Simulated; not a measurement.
## How the functional moves the response of MgB₂ (P6/mmm) (PBEsol, LDA and r²SCAN)

```
Mg B
1.0
     3.06766    0.00000    0.00000
    -1.53383    2.65667    0.00000
     0.00000    0.00000    3.48802
Mg B
1 2
Direct
  0.00000 0.00000 0.00000
  0.33333 0.66667 0.50000
  0.66667 0.33333 0.50000
```

This cell (9.48 Å³ an atom) was relaxed by PAW under PBEsol, and each functional gets its own cell relaxed so. Quantity: harmonic phonons by finite displacements (negative means unstable), on a 2×2×2 q mesh.

Runs: (1) PBEsol, all-electron LAPW, scalar-relativistic; k mesh 10×10×8, Fermi-Dirac smearing of 0.100 eV, basis error target 1 meV/atom. (2) LDA, all-electron LAPW, scalar-relativistic; k mesh 10×10×8, Fermi-Dirac smearing of 0.100 eV, basis error target 1 meV/atom. (3) r²SCAN, all-electron LAPW, scalar-relativistic; k mesh 12×12×8, Fermi-Dirac smearing of 0.100 eV, basis error target 1 meV/atom.

Under PBEsol: highest mode = 762 cm⁻¹, lowest at M = 259 cm⁻¹, lowest at A = 232 cm⁻¹, lowest at L = 263 cm⁻¹, lowest optical at Γ = 342 cm⁻¹, highest at Γ = 697 cm⁻¹.

Problem. Which way does LDA move the volume, and by how much?

Solution. a = 3.040, c = 3.444 Å, 9.19 Å³ an atom: 3.0 % smaller.

Problem. What does LDA give for these quantities?

Solution. 

```tsv
quantity	PBEsol	LDA	change
highest mode	762 cm⁻¹	781 cm⁻¹	+3 %
lowest at M	259 cm⁻¹	264 cm⁻¹	+2 %
lowest at A	232 cm⁻¹	238 cm⁻¹	+2 %
lowest at L	263 cm⁻¹	268 cm⁻¹	+2 %
lowest optical at Γ	342 cm⁻¹	350 cm⁻¹	+2 %
highest at Γ	697 cm⁻¹	714 cm⁻¹	+2 %
```

Problem. Which way does r²SCAN move the volume, and by how much?

Solution. a = 3.070, c = 3.507 Å, 9.54 Å³ an atom: 0.7 % larger.

Problem. What does r²SCAN give for these quantities?

Solution. 

| quantity | PBEsol | r²SCAN | change |
| --- | --- | --- | --- |
| highest mode | 762 cm⁻¹ | 780 cm⁻¹ | +2 % |
| lowest at M | 259 cm⁻¹ | 261 cm⁻¹ | under 1 % |
| lowest at A | 232 cm⁻¹ | 233 cm⁻¹ | under 1 % |
| lowest at L | 263 cm⁻¹ | 265 cm⁻¹ | under 1 % |
| lowest optical at Γ | 342 cm⁻¹ | 343 cm⁻¹ | under 1 % |
| highest at Γ | 697 cm⁻¹ | 712 cm⁻¹ | +2 % |

Caveats: responses of metals move with mesh and smearing.

Wall times, where recorded: LDA phonon run, 2.4 min on 2 threads of AMD EPYC 9R45 (Zen 5); PBEsol phonon run, 3.9 min on 2 threads of Intel Xeon Platinum 8559C (Emerald Rapids); r2SCAN phonon run, 19 min on 2 threads of Arm Neoverse V1. Launch command: `dft run input.yaml --threads 2 --pin off --max-ram 6144MiB --backend cpu --events-out ev --progress --plain --runs-dir out`. The times give a sense of scale, and aren't a controlled comparison. The hosts were shared, so the times are rough. The program was a development build.
